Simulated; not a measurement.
How much do the gradients of SrAl₂S₄ depend on the method?

Cell: a computed structure from the Materials Project (it need not be an observed phase), atoms as given.

Space group Cccm (No. 66); a = 5.9309, b = 10.5462, c = 10.5869 Å.

| site | Wyckoff | site symmetry | x | y | z |
| --- | --- | --- | --- | --- | --- |
| Sr | 4b | 222 | 0.5000 | 0.0000 | 0.7500 |
| Al | 8l | ..m | 0.5011 | 0.7394 | 0.5000 |
| S7 | 8l | ..m | 0.2659 | 0.9108 | 0.5000 |
| S11 | 8k | ..2 | 0.2500 | 0.7500 | 0.8389 |

One atom of each set is listed; the run and its k-mesh use a cell of 14 atoms with edges of 6.05, 6.05, 10.59 Å.

First run. The numbers come from a DFT calculation (PBE, plane waves and PAW, scalar-relativistic, 420 eV cutoff, Γ-centred 6×6×3 k-points, Fermi–Dirac smearing 0.02 eV).

```tsv
site	V_zz (10²¹ V/m²)	η
Sr	3.72	0.32
Al	-1.30	0.26
S7	-4.64	0.82
S11	-4.65	0.74
```

Second run. The same atoms and settings, except that spin–orbit coupling is included (fully relativistic PAW files).

Q: Given the first result, estimate the second.

A: 

| site | V_zz | η | change of V_zz |
| --- | --- | --- | --- |
| Sr | 3.72 | 0.32 | 0.00 |
| Al | -1.30 | 0.26 | 0.00 |
| S7 | -4.64 | 0.82 | 0.00 |
| S11 | -4.65 | 0.74 | 0.00 |

No V_zz moves by more than 0.01.

The largest force is 0.3 eV/Å, so the atoms aren't at the calculated equilibrium and relaxing them would move these values.

Of two timed runs behind this (inputs of 14 atoms), the shorter took 39 s of wall time and the longer 7.4 min, on one thread of Arm Neoverse V1. Launch command: `dft run input.yaml --threads 1 --pin off --max-ram 2560MiB --backend cpu --events-out ev --progress --plain --runs-dir out`. The hosts were shared, and the program was a development build.
